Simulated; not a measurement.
Input for the program (plane-wave DFT, PAW):

```yaml
crystal:
  lattice:
    - [5.7652830772, 0.0, 0.0]
    - [-2.8826415386, 4.9928816049, 0.0]
    - [0.0, 0.0, 3.3954704221]
  atoms:
    - { symbol: Tl, position: [0.0, 0.0, 0.0] }
    - { symbol: Bi, position: [0.6666666667, 0.3333333333, 0.5] }
    - { symbol: Bi, position: [0.3333333333, 0.6666666667, 0.5] }
basis:
  ecutwfc: 420
kpoints:
  mp_grid: { grid: [9, 9, 12] }
  band_path:
    path:
      - [[0.0, 0.0, 0.0], [0.5, 0.0, 0.0], [0.33333333, 0.33333333, 0.0], [0.0, 0.0, 0.0], [0.0, 0.0, 0.5], [0.5, 0.0, 0.5], [0.33333333, 0.33333333, 0.5], [0.0, 0.0, 0.5]]
      - [[0.5, 0.0, 0.5], [0.5, 0.0, 0.0]]
      - [[0.33333333, 0.33333333, 0.5], [0.33333333, 0.33333333, 0.0]]
    npoints: 10
hamiltonian:
  xc: pbe
scf:
  occupations: { method: gaussian, width: 0.1 }
output:
  forces: true
  stress: true
  eigenvalues: true
  populations: true
  dos: { projected: true, de: 0.02 }
  bader: false
magnetization:
  noncollinear: true
  spin_orbit: true
```

It can be run as
```bash
dft run input.yaml --threads 1 --pin off --backend cpu --events-out ev --progress --plain --runs-dir out  # memory cap (--max-ram) not shown
```

The calculation used an electronic-structure code, DFT PBE, spin-orbit coupling, plane waves, PAW.

Abridged output (final results; tables in files aren't shown):

```
SCF 1 converged in 8 iterations: F = -36356.871344 eV  dr2 = 3.34e-8
SCF converged after 8 iterations
Magnetization: |M| = 0.0000 μB, M = (+0.0000, +0.0000, +0.0000) μB
Absolute magnetization: 0.0000 μB (∫|m|)
  site 0: m = (+0.0000, +0.0000, +0.0000) μB, |m| = 0.0000 μB  (R = 1.40 Å)
  site 1: m = (+0.0000, +0.0000, +0.0000) μB, |m| = 0.0000 μB  (R = 1.37 Å)
  site 2: m = (+0.0000, +0.0000, +0.0000) μB, |m| = 0.0000 μB  (R = 1.37 Å)
Free energy (F): -36356.871344 eV
Harris-Foulkes:  -36356.871344 eV  (|F-HF|=4.95e-9)
Internal energy: -36356.860359 eV  (E = F + TS)
E sigma→0 (E₀):  -36356.865851 eV
Entropy (-TS):   -0.010985 eV (-3.662 meV/atom)
Fermi energy:    10.159311 eV
--- Per-component energies (eV) ---
  E_band       = -194.615588
  E_kinetic    = 940.608341
  E_local      = -3858.166180  (includes V_loc(G=0)·N_el)
  E_nonlocal   = 1437.614033
  E_hartree    = 1281.331627
  E_xc         = -534.400432
  E_vxc        = -431.664943  (∫ρ·V_xc dr)
  E_paw        = -31611.295580  (= ΣΔE_a)
  E_vpaw       = -845.670894  (= ΣTr[D̂ρ^β])
  E_aug_tail   = -0.000719  (compensation charges beyond the density's cutoff)
  E_ewald      = -4012.551449
  E_smearing   = -0.010985  (= −TS)
--- Forces (eV/Å), atoms counted from 1 ---
  atom   1  Tl     0.00000000     0.00000000     0.00000000
  atom   2  Bi     0.00000000     0.00000000     0.00000000
  atom   3  Bi     0.00000000     0.00000000     0.00000000
--- Stress (GPa, compression-positive) ---
        0.498355       0.000000       0.000000
        0.000000       0.498355       0.000000
        0.000000       0.000000       1.476024
  P = ⅓ Tr σ = 0.8242 GPa (8.242 kbar)
--- Band table (eV; the first three rows and the last of 84) ---
  k-point 0: bands = ["-14.1107", "-14.1107", "-14.0980", "-14.0980", "-14.0873", "-14.0873", "-14.0651", "-14.0651", "-11.1585", "-11.1585", "-11.1575", "-11.1575", "-11.1207", "-11.1207", "-11.0750", "-11.0750", "-11.0718", "-11.0718", "-11.0492", "-11.0492", "-2.5702", "-2.5702", "-2.4905", "-2.4905", "-2.2796", "-2.2796", "-0.4573", "-0.4573", "-0.3544", "-0.3544", "-0.2167", "-0.2167", "0.5274", "0.5274", "4.2315", "4.2315", "6.5012", "6.5012", "7.6789", "7.6789", "7.8277", "7.8277", "8.8254", "8.8254", "12.3475", "12.3475", "15.0782", "15.0782", "15.3965", "15.3965", "16.9482", "16.9482"]
  k-point 1: bands = ["-14.1110", "-14.1110", "-14.0953", "-14.0953", "-14.0849", "-14.0849", "-14.0656", "-14.0656", "-11.1570", "-11.1570", "-11.1523", "-11.1523", "-11.1137", "-11.1137", "-11.0792", "-11.0792", "-11.0713", "-11.0713", "-11.0527", "-11.0527", "-2.5607", "-2.5607", "-2.4910", "-2.4910", "-2.2026", "-2.2026", "-0.4439", "-0.4439", "-0.3499", "-0.3499", "-0.2317", "-0.2317", "0.5978", "0.5978", "4.2857", "4.2857", "6.5615", "6.5615", "7.7575", "7.7575", "7.9140", "7.9140", "8.9375", "8.9375", "11.6137", "11.6137", "14.6043", "14.6043", "14.8200", "14.8200", "17.4891", "17.4891"]
  k-point 2: bands = ["-14.1118", "-14.1118", "-14.0879", "-14.0879", "-14.0786", "-14.0786", "-14.0669", "-14.0669", "-11.1556", "-11.1556", "-11.1352", "-11.1352", "-11.0944", "-11.0944", "-11.0906", "-11.0906", "-11.0699", "-11.0699", "-11.0623", "-11.0623", "-2.5381", "-2.5381", "-2.4923", "-2.4923", "-1.9766", "-1.9766", "-0.4036", "-0.4036", "-0.3377", "-0.3377", "-0.2720", "-0.2720", "0.8041", "0.8041", "4.4367", "4.4367", "6.7300", "6.7300", "7.9856", "7.9856", "8.1251", "8.1251", "9.2687", "9.2687", "10.2668", "10.2668", "13.0337", "13.0337", "14.2635", "14.2635", "16.5195", "16.5195"]
  k-point 83: bands = ["-14.1000", "-14.1000", "-14.0951", "-14.0951", "-14.0579", "-14.0579", "-14.0524", "-14.0524", "-11.1604", "-11.1604", "-11.1327", "-11.1327", "-11.1189", "-11.1189", "-11.0614", "-11.0614", "-11.0349", "-11.0349", "-11.0098", "-11.0098", "-2.5084", "-2.5084", "-2.5050", "-2.5050", "-0.5377", "-0.5377", "-0.2920", "-0.2920", "-0.2644", "-0.2644", "0.6047", "0.6047", "0.6258", "0.6258", "5.5239", "5.5239", "6.1769", "6.1769", "6.5031", "6.5031", "6.9707", "6.9707", "10.1393", "10.1393", "11.3390", "11.3390", "11.4294", "11.4294", "12.9222", "12.9222", "13.7568", "13.7568"]
--- Löwdin populations: 3 sites ---
  site symbol q [e]
     0     Tl     13.1840
     1     Bi     14.8668
     2     Bi     14.8668
  spilling = 0.001915 (of n_electrons = 43.000000)
```

The calculation finished and met its thresholds.

The PBE single point with spin-orbit coupling behind this (3 atoms in its input) took 2.5 min of wall time on one thread (processor not recorded). The program was a development build.
